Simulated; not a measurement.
**P (Pmna), an elastic constant from a strain scan**

Theory: DFT PBEsol, scalar-relativistic, plane waves, PAW. The runs took a 420 eV cutoff, a Γ-centred 8×1×6 mesh and Gaussian smearing (0.05 eV). No spin polarisation. Energies are free energies at this smearing, counted from the undisturbed cell; pressure is positive in compression.

The undisturbed cell (relaxed at this level; this form isn't the usual structure):

```xyz
4
Lattice="3.2844 0.0000 0.0000 0.0000 34.8747 0.0000 0.0000 0.0000 4.4369" Properties=species:S:1:pos:R:3 pbc="T T T"
P     0.0000   33.8176    2.5850
P     0.0000    1.0571    1.8519
P     1.6422    1.0571    0.3666
P     1.6422   33.8176    4.0703
```

The cell holds layers and no dispersion correction was added, so their binding is poorly described.

The cell is strained by ε times the Voigt pattern (0, 0, 1, 0, 0, 0) (xx, yy, zz, yz, xz, xy; engineering shear) with fractional coordinates fixed. The cell holds 4 atoms in V0 = 508.21 Å³. The stress column is τ = (1/V0) dE/dε, got from the stress tensor σ (compression positive) at each point as −det(1 + εP) σ : P(1 + εP)⁻¹, with P the pattern as a tensor.

| ε | ΔE (meV/atom) | τ (GPa) |
| --- | --- | --- |
| -0.0400 | 13.621 | -0.868 |
| -0.0300 | 7.621 | -0.646 |
| -0.0200 | 3.371 | -0.427 |
| -0.0100 | 0.841 | -0.212 |
| 0.0000 | 0.000 | -0.001 |
| 0.0100 | 0.809 | 0.205 |
| 0.0200 | 3.231 | 0.405 |
| 0.0300 | 7.223 | 0.601 |
| 0.0350 | 9.794 | 0.696 |
| 0.0400 | ? | ? |

Q: Which combination of elastic constants does this scan measure, and how large is it?

A: For small ε, τ = τ0 + Kε with K = pᵀCp, which for this pattern is C33 in the Cartesian frame shown. The parabola through τ at ε = -0.0100, 0 and 0.0100 has slope K = 20.8 GPa at zero. The energies per cell, E = NΔE, of the same two points give K = 2[E(ε₊)/ε₊ − E(ε₋)/ε₋]/[(ε₊ − ε₋)V0] = 20.8 GPa, in agreement. These are clamped-ion values.

Q: Predict the withheld row at ε = 0.0400 from the harmonic law, and compare.

A: ΔE = V0(τ0 ε + Kε²/2)/N = 13.170 meV/atom and τ = 0.83 GPa. The calculation gives 12.740 meV/atom and 0.79 GPa, a miss of 3.3 % of the harmonic energy, so the harmonic law still holds here.

Forces appear on the atoms along this scan, and letting them relax would lower the energy and soften the response.

Timing: 10 of the runs behind this (PBEsol single point; inputs of 4 atoms) took 4.8 to 8.6 s of wall time each (median 6.7 s), on 1 to 2 threads of AMD EPYC 7R43 (Zen 3) or Intel Xeon Platinum 8488C (Sapphire Rapids). Launch command of the longest: `dft run input.yaml --threads 1 --pin off --max-ram 2560MiB --backend cpu --events-out ev --progress --plain --runs-dir out`. The hosts were shared with other jobs. The program was a development build.
